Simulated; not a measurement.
# CuS (F-43m): a series of runs, part 2 of 2

Earlier steps stand in the parts before.

### 4 Single point, HSE(alpha, omega)

Input file input.yaml:

```yaml
crystal:
  lattice:
    - [0.0, 2.5800301133, 2.5800301133]
    - [2.5800301133, 0.0, 2.5800301133]
    - [2.5800301133, 2.5800301133, 0.0]
  atoms:
    - { symbol: Cu, position: [0.75, 0.75, 0.75] }
    - { symbol: S, position: [0.0, 0.0, 0.0] }
kpoints:
  mp_grid: { grid: [5, 5, 5] }
scf:
  occupations: { method: fermi_dirac, width: 0.05 }
hamiltonian:
  xc: { preset: hse06, exx: { coeff: 0.25, omega: 0.2 } }
  pseudopotentials: { kind: all_electron, datasets: crystal }
output:
  forces: true
  stress: true
```

Potentials or basis: all-electron PAW datasets made for the crystal.

On the command line:

```
$ dft run input.yaml --threads 1 --pin off --max-ram 3072MiB --backend cpu --events-out ev --progress --plain --runs-dir out
```

The program printed:

```text
Warning: RAYON_NUM_THREADS=1 ignored (pool sized by the plan → 1); use --threads N
hamiltonian.pseudopotentials.datasets: crystal makes datasets for this crystal and solves the spheres of its atoms anew in each pass: cutoff 360.0 eV, the density's 1440.0 eV;, for an error of 0.50 meV an atom under PBE, 1.0 meV for the cell; an energy difference from a run of another recipe may be off by several times the error for the cell, under r2SCAN by more, where some 0.1 meV an atom stays at smaller errors; S in spheres of 1.000 Å, 6 of its electrons in bands; Cu in spheres of 1.228 Å, 19 of its electrons in bands
Engine: dft, aarch64-unknown-linux-gnu
Pseudopotentials: kind: all_electron
Pseudopotential: Cu, paw, valence charge 19, recommended cutoff 360 eV (normal), crystal/all_electron/pbe/scalar/gaussian/Cu, Koelling and Harmon's equation, gaussian nucleus
Pseudopotential: S, paw, valence charge 6, recommended cutoff 360 eV (normal), crystal/all_electron/pbe/scalar/gaussian/S, Koelling and Harmon's equation, gaussian nucleus
Functional definition: unnamed
  parameter a_1 = 0.25
  parameter omega_1 = 0.2/angstrom
  exchange = pbe_x + (-a_1)*pbe_x_sr(omega_1) + a_1*exact_x_sr(omega_1)
  correlation = pbe_c
Crystal: 2 atoms, lattice volume = 34.348 Å³
Basis set: ecut = 360 eV, 531 PW (Γ), exchange–correlation on 48×48×48 points (8 copies of the dense FFT grid, shifted against one another)
Bands: 17, of which v1, the nominal top of the filled ones, is band 13 counted from 1 (12 counted from 0)
Symmetry: 24 space group operations
Space group: F-43m (ITA 216), of the structure as read, at distance tolerance 3.3e-5 Å
k-points: 10 of 125 (time reversal used)
Non-local potential: Cu, projectors of the file, l = 0: 3, l = 1: 3, l = 2: 2
Non-local potential: S, projectors of the file, l = 0: 1, l = 1: 1, l = 2: 2
PAW form: soft (Blöchl's): semilocal exchange-correlation on the pseudo side does not see the compensation charge
PAW one-centre angular grid: Cu, 590 points (default); XC on its mesh's 1887 points in the sphere
PAW one-centre angular grid: S, 110 points (default); XC on its mesh's 1883 points in the sphere
Initial density: superposition of atomic densities (neutral atoms: chi_scale 0, normalization atom)
Initial wavefunctions: pseudopotential atomic-orbital guess
Functional: x = pbe(κ = 0.804, μ = 0.2195149727645171) + 0.25 (exact − pbe) at short range (hse, ω = 0.2 Å⁻¹), c = pbe(β = 0.06672455060314922)
iter 1 solved again at ethr=3.62e-2 eV; its pass at ethr=1.00e-1 eV (dr2=9.04e0 eV) is discarded
SCF iter   1: F=—  HF=-55899.094123 eV  |F-HF|=—  |Δ(HF+E_count)|=         —  Δρ=1.60e-1  dr2=9.05e0  ethr=3.62e-2  ⟨swp⟩=2.0  Hψ=916  notcnv=0
preconditioner: auto → none  [insulator: Δε(μ)=0.243 eV  Ē_g=9.994 eV  σ=0.050 eV  W_gap=0.78  n_scr=14 (ndim 8)  ℏωp=26.1 eV  f_vac=0.007  D(μ)=1.48/eV (n_scr^D=14)]
SCF iter   2: F=—  HF=-55903.305541 eV  |F-HF|=—  |Δ(HF+E_count)|=    4.21e0  Δρ=1.78e-1  dr2=1.14e1  ethr=3.62e-2  ⟨swp⟩=3.4  Hψ=495  notcnv=0
SCF iter   3: F=—  HF=-55898.102095 eV  |F-HF|=—  |Δ(HF+E_count)|=    5.20e0  Δρ=7.17e-2  dr2=1.93e0  ethr=3.62e-2  ⟨swp⟩=3.0  Hψ=365  notcnv=0
SCF iter   4: F=—  HF=-55897.498835 eV  |F-HF|=—  |Δ(HF+E_count)|=   6.03e-1  Δρ=4.07e-2  dr2=5.79e-1  ethr=7.73e-3  ⟨swp⟩=3.2  Hψ=453  notcnv=0
[... 16 lines left out ...]
hybrid SCF converged: 1 outer / 15 inner (+0 warm-up), last move |dexx| = 1.95e-11 eV
Stability not checked: this state was not tested for a lower state beside it, because the functional holds exact exchange (a hybrid, or Hartree-Fock), whose exchange loop this test does not read (fock_operator; see scf.lower_state_search)
Free energy (F): -55896.066980 eV
Harris-Foulkes:  -55896.066980 eV  (|F-HF|=8.09e-9)
Internal energy: -55896.061884 eV  (E = F + TS)
E sigma→0 (E₀):  -55896.064432 eV
Entropy (-TS):   -0.005096 eV (-2.548 meV/atom)
Past the cutoff: the bands carry plane waves up to 1.75 times it, of which those up to 1.5 times it add -0.000306 eV an atom, each by itself; the spheres take 0.000603 eV an atom off the energy for waves past 1.75 times it
Past the cutoffs: a stress includes -0.0002 GPa for waves and charges beyond them, in addition to the slope of what the spheres take
In the spheres:  the bands' charges fall short by 2.0e-5 e at most (sound up to 1e-3)
Fermi energy:    8.159923 eV
--- Per-component energies (eV) ---
  E_band       = -553.367155
  E_kinetic    = 225.380973
  E_local      = -3672.584505  (includes V_loc(G=0)·N_el)
  E_nonlocal   = -1312.290352
  E_hartree    = 1823.838471
  E_xc         = -86.511013
  E_vxc        = -110.005299  (∫ρ·V_xc dr)
  E_exx        = -120.154998  (= α·E_x^exact, valence–valence)
  E_paw        = -57346.759996  (= ΣΔE_a)
  E_vpaw       = -6479.086342  (= ΣTr[D̂ρ^β])
  E_ewald      = -2794.826446
  E_smearing   = -0.005096  (= −TS)
  E_closure    = 7387.845981  (closes the sum)
  Σ components = -55896.066980   (vs F -55896.066980, Δ=0.00e0)
  The terms above E_closure are by the made datasets' own strengths, without shells solved beside the bands.
--- Forces (eV/Å), atoms counted from 1 ---
  atom   1  Cu    -0.00000000     0.00000000     0.00000000
  atom   2  S      0.00000000     0.00000000     0.00000000
  max |Σ_I F_I| component: 9.19e-17 eV/Å
--- Stress (GPa, compression-positive) ---
        1.206824      -0.000000      -0.000000
        0.000000       1.206824      -0.000000
       -0.000000      -0.000000       1.206824
  P = ⅓ Tr σ = 1.2068 GPa (12.068 kbar)
--- Band table (eV; the first three rows and the last of 10) ---
  k-point 0: bands = ["-109.7017", "-65.4890", "-65.4890", "-65.4890", "-7.0530", "3.1805", "3.1805", "3.1805", "4.6105", "4.6105", "9.9250", "9.9250", "9.9250", "12.9573", "16.7874"]
  k-point 1: bands = ["-109.7016", "-65.4888", "-65.4888", "-65.4887", "-6.6884", "2.8817", "3.2736", "3.2736", "4.6089", "4.6089", "7.7056", "9.3866", "9.3866", "14.1847", "17.0631"]
  k-point 2: bands = ["-109.7016", "-65.4885", "-65.4885", "-65.4883", "-5.9855", "2.2961", "3.3868", "3.3868", "4.7008", "4.7008", "5.4343", "8.5818", "8.5818", "14.1913", "17.3557"]
  k-point 9: bands = ["-109.7016", "-65.4886", "-65.4882", "-65.4879", "-5.5483", "2.5826", "3.2358", "3.8201", "4.6723", "4.7357", "5.5613", "5.9697", "7.0232", "15.6465", "16.8817"]
```

Run time: 3 min. Hardware: 1 thread of Arm Neoverse V1, shared host; peak memory 0.91 GiB.

What came out:

```
Free energy            : -55896.0670 eV
Pressure               : 1.2 GPa
Band gap on the k mesh : none (metal or under the smearing width)
```

Levels at points of the mesh, in eV from the Fermi level:
| k point | band 9 | band 10 | band 11 | band 12 | band 13 | band 14 | band 15 |
| --- | --- | --- | --- | --- | --- | --- | --- |
| (0.00, 0.00, 0.00) | -3.55 | -3.55 | 1.77 | 1.77 | 1.77 | 4.80 | 8.63 |

Caveat: the k mesh is coarse (spacing up to 0.42 Å⁻¹), so the values aren't converged, least of all with exact exchange; the k mesh is thin for a metal, which can move the energy by tens of meV per atom; the run has no spin polarisation.

### 5 Single point, HSE(alpha, omega)

Changes to input.yaml since step 4:

```diff
@@ -13,3 +13,3 @@
 hamiltonian:
-  xc: { preset: hse06, exx: { coeff: 0.25, omega: 0.2 } }
+  xc: { preset: hse06, exx: { coeff: 0.25, omega: 0.3 } }
   pseudopotentials: { kind: all_electron, datasets: crystal }
```

Potentials or basis: all-electron PAW datasets made for the crystal.

On the command line:

```
$ dft run input.yaml --threads 1 --pin off --max-ram 3072MiB --backend cpu --events-out ev --progress --plain --runs-dir out
```

The program printed:

```text
Warning: RAYON_NUM_THREADS=1 ignored (pool sized by the plan → 1); use --threads N
hamiltonian.pseudopotentials.datasets: crystal makes datasets for this crystal and solves the spheres of its atoms anew in each pass: cutoff 360.0 eV, the density's 1440.0 eV;, for an error of 0.50 meV an atom under PBE, 1.0 meV for the cell; an energy difference from a run of another recipe may be off by several times the error for the cell, under r2SCAN by more, where some 0.1 meV an atom stays at smaller errors; S in spheres of 1.000 Å, 6 of its electrons in bands; Cu in spheres of 1.228 Å, 19 of its electrons in bands
Engine: dft, aarch64-unknown-linux-gnu
Pseudopotentials: kind: all_electron
Pseudopotential: Cu, paw, valence charge 19, recommended cutoff 360 eV (normal), crystal/all_electron/pbe/scalar/gaussian/Cu, Koelling and Harmon's equation, gaussian nucleus
Pseudopotential: S, paw, valence charge 6, recommended cutoff 360 eV (normal), crystal/all_electron/pbe/scalar/gaussian/S, Koelling and Harmon's equation, gaussian nucleus
Functional definition: unnamed
  parameter a_1 = 0.25
  parameter omega_1 = 0.3/angstrom
  exchange = pbe_x + (-a_1)*pbe_x_sr(omega_1) + a_1*exact_x_sr(omega_1)
  correlation = pbe_c
Crystal: 2 atoms, lattice volume = 34.348 Å³
Basis set: ecut = 360 eV, 531 PW (Γ), exchange–correlation on 48×48×48 points (8 copies of the dense FFT grid, shifted against one another)
Bands: 17, of which v1, the nominal top of the filled ones, is band 13 counted from 1 (12 counted from 0)
Symmetry: 24 space group operations
Space group: F-43m (ITA 216), of the structure as read, at distance tolerance 3.3e-5 Å
k-points: 10 of 125 (time reversal used)
Non-local potential: Cu, projectors of the file, l = 0: 3, l = 1: 3, l = 2: 2
Non-local potential: S, projectors of the file, l = 0: 1, l = 1: 1, l = 2: 2
PAW form: soft (Blöchl's): semilocal exchange-correlation on the pseudo side does not see the compensation charge
PAW one-centre angular grid: Cu, 590 points (default); XC on its mesh's 1887 points in the sphere
PAW one-centre angular grid: S, 110 points (default); XC on its mesh's 1883 points in the sphere
Initial density: superposition of atomic densities (neutral atoms: chi_scale 0, normalization atom)
Initial wavefunctions: pseudopotential atomic-orbital guess
Functional: x = pbe(κ = 0.804, μ = 0.2195149727645171) + 0.25 (exact − pbe) at short range (hse, ω = 0.3 Å⁻¹), c = pbe(β = 0.06672455060314922)
iter 1 solved again at ethr=3.62e-2 eV; its pass at ethr=1.00e-1 eV (dr2=9.04e0 eV) is discarded
SCF iter   1: F=—  HF=-55899.094123 eV  |F-HF|=—  |Δ(HF+E_count)|=         —  Δρ=1.60e-1  dr2=9.05e0  ethr=3.62e-2  ⟨swp⟩=2.0  Hψ=916  notcnv=0
preconditioner: auto → none  [insulator: Δε(μ)=0.243 eV  Ē_g=9.994 eV  σ=0.050 eV  W_gap=0.78  n_scr=14 (ndim 8)  ℏωp=26.1 eV  f_vac=0.007  D(μ)=1.48/eV (n_scr^D=14)]
SCF iter   2: F=—  HF=-55903.305541 eV  |F-HF|=—  |Δ(HF+E_count)|=    4.21e0  Δρ=1.78e-1  dr2=1.14e1  ethr=3.62e-2  ⟨swp⟩=3.4  Hψ=495  notcnv=0
SCF iter   3: F=—  HF=-55898.086769 eV  |F-HF|=—  |Δ(HF+E_count)|=    5.22e0  Δρ=7.10e-2  dr2=1.90e0  ethr=3.62e-2  ⟨swp⟩=3.0  Hψ=365  notcnv=0
SCF iter   4: F=—  HF=-55897.499079 eV  |F-HF|=—  |Δ(HF+E_count)|=   5.88e-1  Δρ=4.07e-2  dr2=5.80e-1  ethr=7.58e-3  ⟨swp⟩=3.2  Hψ=453  notcnv=0
SCF iter   5: F=—  HF=-55897.395466 eV  |F-HF|=—  |Δ(HF+E_count)|=   1.04e-1  Δρ=1.38e-2  dr2=6.07e-2  ethr=2.32e-3  ⟨swp⟩=2.0  Hψ=340  notcnv=0
iter 6 solved again at ethr=2.02e-6 eV; its pass at ethr=2.43e-4 eV (dr2=5.05e-4 eV) is discarded
SCF iter   6: F=—  HF=-55897.383973 eV  |F-HF|=—  |Δ(HF+E_count)|=   1.15e-2  Δρ=1.10e-3  dr2=5.14e-4  ethr=2.02e-6  ⟨swp⟩=3.0  Hψ=779  notcnv=0
SCF iter   7: F=—  HF=-55896.196400 eV  |F-HF|=—  |Δ(HF+E_count)|=         —  Δρ=3.68e-2  dr2=4.51e-1  ethr=2.02e-6  ⟨swp⟩=5.6  Hψ=802  notcnv=0  defer=2
SCF iter   8: F=—  HF=-55896.102201 eV  |F-HF|=—  |Δ(HF+E_count)|=   9.42e-2  Δρ=1.42e-2  dr2=6.13e-2  ethr=2.02e-6  ⟨swp⟩=4.3  Hψ=631  notcnv=0
SCF iter   9: F=—  HF=-55896.085454 eV  |F-HF|=—  |Δ(HF+E_count)|=   1.67e-2  Δρ=5.51e-4  dr2=5.76e-5  ethr=2.02e-6  ⟨swp⟩=4.4  Hψ=604  notcnv=0
SCF iter  10: F=—  HF=-55896.085877 eV  |F-HF|=—  |Δ(HF+E_count)|=   4.23e-4  Δρ=1.94e-4  dr2=1.32e-5  ethr=2.31e-7  ⟨swp⟩=3.0  Hψ=493  notcnv=0
SCF iter  11: F=—  HF=-55896.085881 eV  |F-HF|=—  |Δ(HF+E_count)|=   4.37e-6  Δρ=1.88e-4  dr2=1.15e-5  ethr=5.27e-8  ⟨swp⟩=3.3  Hψ=435  notcnv=0
SCF iter  12: F=—  HF=-55896.085879 eV  |F-HF|=—  |Δ(HF+E_count)|=   2.93e-6  Δρ=4.99e-5  dr2=1.16e-6  ethr=4.59e-8  ⟨swp⟩=3.0  Hψ=309  notcnv=0
SCF iter  13: F=—  HF=-55896.085890 eV  |F-HF|=—  |Δ(HF+E_count)|=   1.13e-5  Δρ=1.10e-5  dr2=4.90e-8  ethr=4.65e-9  ⟨swp⟩=3.0  Hψ=338  notcnv=0
SCF iter  14: F=—  HF=-55896.085889 eV  |F-HF|=—  |Δ(HF+E_count)|=   1.11e-6  Δρ=1.44e-5  dr2=6.48e-8  ethr=1.96e-10  ⟨swp⟩=3.4  Hψ=400  notcnv=0
SCF iter  15: F=—  HF=-55896.085889 eV  |F-HF|=—  |Δ(HF+E_count)|=   3.80e-8  Δρ=8.53e-6  dr2=2.22e-8  ethr=1.96e-10  ⟨swp⟩=2.4  Hψ=302  notcnv=0
SCF iter  16: F=—  HF=-55896.085890 eV  |F-HF|=—  |Δ(HF+E_count)|=   1.14e-6  Δρ=3.46e-6  dr2=3.32e-9  ethr=8.89e-11  ⟨swp⟩=2.8  Hψ=310  notcnv=0  recentre
SCF iter  17: F=—  HF=-55896.085888 eV  |F-HF|=—  |Δ(HF+E_count)|=   1.49e-6  Δρ=6.64e-7  dr2=2.24e-10  ethr=1.33e-11  ⟨swp⟩=3.5  Hψ=369  notcnv=0
SCF iter  18: F=—  HF=-55896.085889 eV  |F-HF|=—  |Δ(HF+E_count)|=   4.71e-7  Δρ=1.87e-6  dr2=1.19e-9  ethr=1.19e-12 (applied; sched 1.00e-12)  ⟨swp⟩=4.3  Hψ=442  notcnv=0
SCF iter  19: F=—  HF=-55896.085891 eV  |F-HF|=—  |Δ(HF+E_count)|=   2.52e-6  Δρ=4.26e-6  dr2=6.42e-9  ethr=1.19e-12 (applied; sched 1.00e-12)  ⟨swp⟩=4.2  Hψ=447  notcnv=0  recentre
SCF iter  20: F=—  HF=-55896.085889 eV  |F-HF|=—  |Δ(HF+E_count)|=   2.46e-6  Δρ=2.16e-6  dr2=1.46e-9  ethr=1.22e-12 (applied; sched 1.00e-12)  ⟨swp⟩=4.3  Hψ=450  notcnv=0
SCF iter  21: F=—  HF=-55896.085889 eV  |F-HF|=—  |Δ(HF+E_count)|=   2.40e-7  Δρ=1.39e-6  dr2=6.41e-10  ethr=1.02e-12 (applied; sched 1.00e-12)  ⟨swp⟩=3.4  Hψ=371  notcnv=0
SCF iter  22: F=—  HF=-55896.085888 eV  |F-HF|=—  |Δ(HF+E_count)|=   4.42e-7  Δρ=7.31e-7  dr2=1.49e-10  ethr=1.02e-12 (applied; sched 1.00e-12)  ⟨swp⟩=3.5  Hψ=363  notcnv=0
SCF iter  23: F=-55896.085888 eV  HF=-55896.085888 eV  |F-HF|=1.67e-10  |Δ(HF+E_count)|=   6.35e-8  Δρ=5.23e-7  dr2=6.71e-11  ethr=1.00e-12  ⟨swp⟩=2.5  Hψ=304  notcnv=0
SCF iter  24: F=-55896.085888 eV  HF=-55896.085888 eV  |F-HF|=1.38e-10  |Δ(HF+E_count)|=   9.68e-8  Δρ=4.01e-7  dr2=3.37e-11  ethr=1.00e-12  ⟨swp⟩=2.5  Hψ=304  notcnv=0
SCF iter  25: F=-55896.085888 eV  HF=-55896.085888 eV  |F-HF|=1.78e-9  |Δ(HF+E_count)|=   9.52e-9  Δρ=1.62e-6  dr2=9.69e-10  ethr=1.00e-12  ⟨swp⟩=3.2  Hψ=376  notcnv=0
SCF iter  26: F=-55896.085887 eV  HF=-55896.085887 eV  |F-HF|=2.13e-8  |Δ(HF+E_count)|=   6.22e-7  Δρ=5.87e-6  dr2=1.21e-8  ethr=1.29e-12 (applied; sched 1.00e-12)  ⟨swp⟩=4.4  Hψ=493  notcnv=0
SCF 1 converged in 26 iterations: F = -55896.085878 eV  dr2 = 1.21e-8
hybrid outer 1: dexx = +3.650e-9 eV
at 3 of the mixer's solves, the last at iteration 24, it left a direction of its history that read negative out of its fit and stepped the other way along it
hybrid SCF converged: 1 outer / 26 inner (+0 warm-up), last move |dexx| = 3.65e-9 eV
Stability not checked: this state was not tested for a lower state beside it, because the functional holds exact exchange (a hybrid, or Hartree-Fock), whose exchange loop this test does not read (fock_operator; see scf.lower_state_search)
Free energy (F): -55896.085878 eV
Harris-Foulkes:  -55896.085878 eV  (|F-HF|=2.13e-8)
Internal energy: -55896.079275 eV  (E = F + TS)
E sigma→0 (E₀):  -55896.082577 eV
Entropy (-TS):   -0.006603 eV (-3.302 meV/atom)
Past the cutoff: the bands carry plane waves up to 1.75 times it, of which those up to 1.5 times it add -0.000294 eV an atom, each by itself; the spheres take 0.000599 eV an atom off the energy for waves past 1.75 times it
Past the cutoffs: a stress includes -0.0002 GPa for waves and charges beyond them, in addition to the slope of what the spheres take
In the spheres:  the bands' charges fall short by 1.7e-5 e at most (sound up to 1e-3)
Fermi energy:    8.218388 eV
--- Per-component energies (eV) ---
  E_band       = -548.659234
  E_kinetic    = 225.409877
  E_local      = -3672.601884  (includes V_loc(G=0)·N_el)
  E_nonlocal   = -1312.165994
  E_hartree    = 1823.853801
  E_xc         = -88.385066
  E_vxc        = -111.942484  (∫ρ·V_xc dr)
  E_exx        = -115.401405  (= α·E_x^exact, valence–valence)
  E_paw        = -57350.014817  (= ΣΔE_a)
  E_vpaw       = -6482.324876  (= ΣTr[D̂ρ^β])
  E_ewald      = -2794.826446
  E_smearing   = -0.006603  (= −TS)
  E_closure    = 7388.052658  (closes the sum)
  Σ components = -55896.085878   (vs F -55896.085878, Δ=0.00e0)
  The terms above E_closure are by the made datasets' own strengths, without shells solved beside the bands.
--- Forces (eV/Å), atoms counted from 1 ---
  atom   1  Cu     0.00000000     0.00000000     0.00000000
  atom   2  S      0.00000000     0.00000000     0.00000000
  max |Σ_I F_I| component: 1.04e-16 eV/Å
--- Stress (GPa, compression-positive) ---
        1.564768       0.000000       0.000000
        0.000000       1.564768      -0.000000
       -0.000000      -0.000000       1.564768
  P = ⅓ Tr σ = 1.5648 GPa (15.648 kbar)
--- Band table (eV; the first three rows and the last of 10) ---
  k-point 0: bands = ["-109.4967", "-65.2844", "-65.2844", "-65.2844", "-6.8276", "3.3722", "3.3722", "3.3722", "4.8013", "4.8013", "9.8697", "9.8697", "9.8697", "12.8559", "16.6560"]
  k-point 1: bands = ["-109.4967", "-65.2843", "-65.2843", "-65.2842", "-6.4653", "3.0766", "3.4650", "3.4650", "4.8004", "4.8004", "7.7710", "9.3702", "9.3702", "14.0727", "16.9247"]
  k-point 2: bands = ["-109.4967", "-65.2840", "-65.2840", "-65.2838", "-5.7670", "2.5028", "3.5782", "3.5782", "4.8913", "4.8913", "5.6118", "8.6312", "8.6312", "14.0789", "17.2290"]
  k-point 9: bands = ["-109.4967", "-65.2840", "-65.2837", "-65.2835", "-5.3333", "2.7843", "3.4287", "4.0072", "4.8656", "4.9257", "5.7402", "6.1370", "7.1681", "15.5324", "16.7436"]
```

Run time: 5.3 min. Hardware: 1 thread of Arm Neoverse V1, shared host; peak memory 0.91 GiB.

What came out:

| Property | Result |
| --- | --- |
| Free energy | -55896.0859 eV |
| Pressure | 1.6 GPa |
| Band gap on the k mesh | none (metal or under the smearing width) |

Caveat: the k mesh is coarse (spacing up to 0.42 Å⁻¹), so the values aren't converged, least of all with exact exchange; the k mesh is thin for a metal, which can move the energy by tens of meV per atom; the run has no spin polarisation.

### 6 Single point, HSE(alpha, omega)

Changes to input.yaml since step 5:

```diff
@@ -13,3 +13,3 @@
 hamiltonian:
-  xc: { preset: hse06, exx: { coeff: 0.25, omega: 0.3 } }
+  xc: { preset: hse06, exx: { coeff: 0.25, omega: 0.4 } }
   pseudopotentials: { kind: all_electron, datasets: crystal }
```

Potentials or basis: all-electron PAW datasets made for the crystal.

On the command line:

```
$ dft run input.yaml --threads 1 --pin off --max-ram 3072MiB --backend cpu --events-out ev --progress --plain --runs-dir out
```

It took 2.8 min on 1 thread of Arm Neoverse V1, shared host; peak memory 0.89 GiB.

Results (log left out):

| Property | Result |
| --- | --- |
| Free energy | -55896.0977 eV |
| Pressure | 1.9 GPa |
| Band gap on the k mesh | none (metal or under the smearing width) |

Levels at points of the mesh, in eV from the Fermi level:
```tsv
k point	band 9	band 10	band 11	band 12	band 13	band 14	band 15
(0.00, 0.00, 0.00)	-3.31	-3.31	1.58	1.58	1.58	4.49	8.27
```

Caveat: the k mesh is coarse (spacing up to 0.42 Å⁻¹), so the values aren't converged, least of all with exact exchange; the k mesh is thin for a metal, which can move the energy by tens of meV per atom; the run has no spin polarisation.

### 7 Single point, HSE(alpha, omega)

Changes to input.yaml since step 6:

```diff
@@ -13,3 +13,3 @@
 hamiltonian:
-  xc: { preset: hse06, exx: { coeff: 0.25, omega: 0.4 } }
+  xc: { preset: hse06, exx: { coeff: 0.25, omega: 0.6 } }
   pseudopotentials: { kind: all_electron, datasets: crystal }
```

On the command line:

```
$ dft run input.yaml --threads 1 --pin off --max-ram 3072MiB --backend cpu --events-out ev --progress --plain --runs-dir out
```

Wall time 2.8 min (1 thread of Arm Neoverse V1, shared host); peak memory 0.91 GiB.

Results (log left out):

| Property | Result |
| --- | --- |
| Free energy | -55896.1013 eV |
| Pressure | 2.4 GPa |
| Band gap on the k mesh | none (metal or under the smearing width) |

Levels at points of the mesh, in eV from the Fermi level:
| k point | band 9 | band 10 | band 11 | band 12 | band 13 | band 14 | band 15 |
| --- | --- | --- | --- | --- | --- | --- | --- |
| (0.00, 0.00, 0.00) | -3.14 | -3.14 | 1.51 | 1.51 | 1.51 | 4.26 | 8.02 |

Caveat: the k mesh is coarse (spacing up to 0.42 Å⁻¹), so the values aren't converged, least of all with exact exchange; the k mesh is thin for a metal, which can move the energy by tens of meV per atom; the run has no spin polarisation.

### 8 Overview

```csv
screening of exact exchange,gap on the mesh (eV),pressure (GPa)
0.1 1/A,none,0.9
0.15 1/A,none,1.0
0.2 1/A,none,1.2
0.3 1/A,none,1.6
0.4 1/A,none,1.9
0.6 1/A,none,2.4
```

Alike in all rows: task single point; level HSE(alpha, omega); potentials or basis all-electron PAW datasets made for the crystal; no spin polarisation; cell as given; k mesh 5 × 5 × 5; cutoff (eV) 360; smearing fermi-dirac 0.05 eV; the mesh is coarse, so values aren't converged.

Caveats: all runs use coarse meshes; the k mesh is thin for a metal, which can move the energy by tens of meV per atom; the run has no spin polarisation.

Compare energies only between runs with the same functional and basis.
